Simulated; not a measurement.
# ZnCu under changes of volume

One of the cells (12.771 Å³/atom); the others are scaled copies at fixed shape and fractional positions:

```
CELL_PARAMETERS angstrom
2.94500 0.00000 0.00000
0.00000 2.94500 0.00000
0.00000 0.00000 2.94500
ATOMIC_POSITIONS crystal
Zn 0.50000 0.50000 0.50000
Cu 0.00000 0.00000 0.00000
```

* Program: an electronic-structure code
* Functional: r2SCAN
* Potentials or basis: all-electron LAPW, scalar-relativistic
* Cutoff: 295 eV (chosen from the basis error)
* Basis error allowed: 0.001 eV/atom
* k mesh: 9 × 9 × 9
* Occupations: fermi-dirac, width 0.05 eV
* Spin: no spin polarisation

```tsv
volume (Å³/atom)	energy over the lowest point (meV/atom)	pressure (GPa)
12.005	7.01	5.3
12.260	1.11	2.1
12.516	0.00	-0.7
12.771	3.11	-3.2
13.026	?	?
13.282	20.12	-7.3
13.537	33.20	-9.0
```

What does the run at 13.026 Å³/atom give?

Energy over the lowest point 9.96 meV/atom; pressure -5.4 GPa.

Worked out: A Birch-Murnaghan fit of order 3 (a polynomial in V^(-2/3)) to the other rows has its minimum at 12.45 Å³/atom with B0 = V·E''(V) = 133 GPa and B' = 5.0. It gives 9.94 meV/atom at 13.026 Å³/atom, against the run's 9.96, and -dE/dV = -5.4 GPa, against -5.4.

Energies are extrapolated to zero smearing.

Cost: 7 timed runs behind this (r2SCAN single point; inputs of 2 atoms) needed 6.8 to 9.6 s of wall time each (median 9 s), on one thread of Intel Xeon 6975P-C (Granite Rapids). Launch command: `dft run input.yaml --threads 1 --pin off --max-ram 3072MiB --backend cpu --events-out ev --progress --plain --runs-dir out`. The hosts were shared, and the program was a development build.
